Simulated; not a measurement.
CaHg2, space group P-3m1, a convergence test of the plane-wave cutoff

Computed with an electronic-structure code through its Python package.

`cahg2_ecut.py`
```python
"""Convergence of CaHg2 with the plane-wave cutoff."""

import warnings

import dft

warnings.simplefilter("ignore", dft.DeckWarning)

cell = (
    dft.Lattice.of((5.405806, 0.0, 0.0), (-2.702903, 4.681565, 0.0), (0.0, 0.0, 3.589869))
    .atom("Ca", (0.0, 0.0, 0.0))
    .atom("Hg", (2 / 3, 1 / 3, 0.946832))
    .atom("Hg", (1 / 3, 2 / 3, 0.053168))
)

base = (
    cell.calculation()
    .functional("pbesol")
    .kpoints(7, 7, 9)
    .occupations("Fermi-Dirac", width=0.05)
    .stress()
)

rows = []
for value in [250, 325, 400, 475, 550, 625]:
    report = base.basis(value).run(threads=1).report
    rows.append((value, report["free_energy_ev"] / len(report["lattice"]["sites"]), report["n_iterations"], sum(report["stress_gpa"][i][i] for i in range(3)) / 3, report["n_pw"]))

print(" cutoff (eV)   F/atom (eV)    iterations       P (GPa)   plane waves")
for row in rows:
    print(f"{str(row[0]):>12s}  {row[1]:12.5f}  {row[2]:12d}  {row[3]:12.3f}  {row[4]:12d}")

# differences from the last row
for row in rows[:-1]:
    shift = 1000 * (row[1] - rows[-1][1])
    print(f"{row[0]}: {shift:+.2f} meV/atom" + ("  (within 2 meV)" if abs(shift) < 2 else ""))
```

Output of `python cahg2_ecut.py`:
```text
 cutoff (eV)   F/atom (eV)    iterations       P (GPa)   plane waves
         250   -9709.10250             7        -1.943           831
         325   -9710.09085             8        -2.133          1217
         400   -9710.11157             7        -2.153          1637
         475   -9710.11256             7        -2.153          2149
         550   -9710.11283             7        -2.154          2671
         625   -9710.11293             7        -2.154          3219
250: +1010.43 meV/atom
325: +22.07 meV/atom
400: +1.36 meV/atom  (within 2 meV)
475: +0.36 meV/atom  (within 2 meV)
550: +0.10 meV/atom  (within 2 meV)
```

From 400 eV on it stays within 2 meV an atom of the value at 625 eV; the first row (250 eV) is off by 1010.4 meV and the last but one by 0.10 meV. The energy falls steadily, as expected when plane waves are added. The pressure moves from -1.94 to -2.15 GPa (the program's stress holds a Pulay correction, so it settles early). The last run costs about 3.3 times the first.

Pressure is positive in compression. Spin-orbit coupling, which matters for elements this heavy, is left out. This cell is a computed structure, which may not be the phase found in nature. Shifts are counted from the last row, which is itself no proven limit. The script silences the warnings on its input, which a real study should read. Wall time of the script: 48 s on 1 thread of Arm Neoverse V1, with other jobs on the host, peak memory 0.54 GiB.
